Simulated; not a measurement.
# Elastic constants of MgPd at 3 GPa (stress–strain coefficients): input and output

The calculation used DFT PBEsol, scalar-relativistic, plane waves, PAW.

Launched with:
```bash
dft run input.yaml --threads 1 --pin off --max-ram 3072MiB --backend cpu --events-out ev --progress --plain --runs-dir out
```

Input (bare energies are in eV):
```yaml
crystal:
  lattice:
    - [3.1148037784, 0.0, 0.0]
    - [0.0, 3.1148037784, 0.0]
    - [0.0, 0.0, 3.1148037784]
  atoms:
    - { symbol: Mg, position: [0.0, 0.0, 0.0] }
    - { symbol: Pd, position: [0.5, 0.5, 0.5] }
basis:
  ecutwfc: 420
kpoints:
  mp_grid: { grid: [14, 14, 14] }
hamiltonian:
  xc: pbesol
scf:
  occupations: { method: fermi_dirac, width: 0.15 }
output:
  forces: true
  stress: true
  eigenvalues: true
elastic:
  mode: relaxed_ion
  amplitude: 0.005
```

From the output:
```
--- Elastic constants: 2 strain directions × 4 members + reference (group order 48) ---
  dense FFT box of the reference and of every strained cell: 24×24×24
  strains applied: 11, 23; error gains: componentwise 1.00 (the most a stress slope's error grows in a printed constant), spectral 1.73 (1 for all six strains in a standard setting)
  C = ∂σ_k/∂η_j (tension-positive GPa; Voigt order 11 22 33 23 13 12):
       119.125    116.914    116.914     -0.000     -0.000     -0.000
       116.914    119.125    116.914     -0.000     -0.000     -0.000
       116.914    116.914    119.125     -0.000     -0.000     -0.000
         0.000     -0.000      0.000     72.799     -0.000      0.000
         0.000      0.000     -0.000      0.000     72.799      0.000
         0.000     -0.000      0.000      0.000     -0.000     72.799
  reference stress σ⁰ (GPa):     -3.005     -3.005     -3.005     -0.000      0.000      0.000
  C* (energy form; C + prestress term) asymmetry max|C*_kj − C*_jk| = 2.842e-14 GPa — a small one proves nothing (zero by symmetry where the batch's group is 432, −43m or m−3m); a large one is finite-difference/SCF noise where every solve ...
  moduli (Voigt/Reuss/Hill, GPa): K = 117.65/117.65/117.65   G = 44.12/2.70/23.41   E = 65.87   ν = 0.407
  mechanically stable: yes (min eigenvalue of sym C = 2.21 GPa)
  strain η (Voigt 11):  stress-route row diagonal C_11 = 119.13 GPa, energy-path curvature d²(F+E_count+ΔE)/dδ²/Ω₀ = 119.12 GPa
    cells at ±δ against ±2δ: C11 119.20 and 119.43 GPa, apart by 0.19 % of the column's largest entry
         δ    σ_11 (GPa) F (eV) n_scf n_hpsi n_pw
    -1.000e-2      -4.2502       -8820.1127424       8   95925    608   relax 0 steps, max|allowed force component| 1.86e-29 eV/Å
    -5.000e-3      -3.6138       -8820.1164469       4   77916    624   relax 0 steps, max|allowed force component| 1.89e-29 eV/Å
     5.000e-3      -2.4218       -8820.1221237       4   75260    624   relax 0 steps, max|allowed force component| 1.24e-29 eV/Å
     1.000e-2      -1.8616       -8820.1241409       6   77508    624   relax 0 steps, max|allowed force component| 0.00e0 eV/Å
  strain η (Voigt 23):  stress-route row diagonal C_44 = 72.80 GPa, energy-path curvature d²(F+E_count+ΔE)/dδ²/Ω₀ = 74.30 GPa
    cells at ±δ against ±2δ: C44 72.79 and 72.76 GPa, apart by 0.04 % of the column's largest entry
         δ    σ_23 (GPa) F (eV) n_scf n_hpsi n_pw
    -1.000e-2      -0.7276       -8820.1188644       7  166215    624   relax 0 steps, max|allowed force component| 3.84e-29 eV/Å
    -5.000e-3      -0.3640       -8820.1193898       4  115334    624   relax 0 steps, max|allowed force component| 1.26e-29 eV/Å
     5.000e-3       0.3640       -8820.1193898       4  113800    624   relax 0 steps, max|allowed force component| 3.94e-31 eV/Å
     1.000e-2       0.7276       -8820.1188644       6  125373    624   relax 0 steps, max|allowed force component| 2.05e-28 eV/Å
```

The run took 87 s on 1 thread of Arm Neoverse V1, with other jobs on the host, peak memory 0.49 GiB.

In a metal, frequencies and elastic constants depend on the k mesh and the smearing, soft modes and shear constants most.

The least eigenvalue is 2.2 GPa; in a metal on this mesh the verdict on stability isn't firm within about 20 GPa or a tenth of the bulk modulus.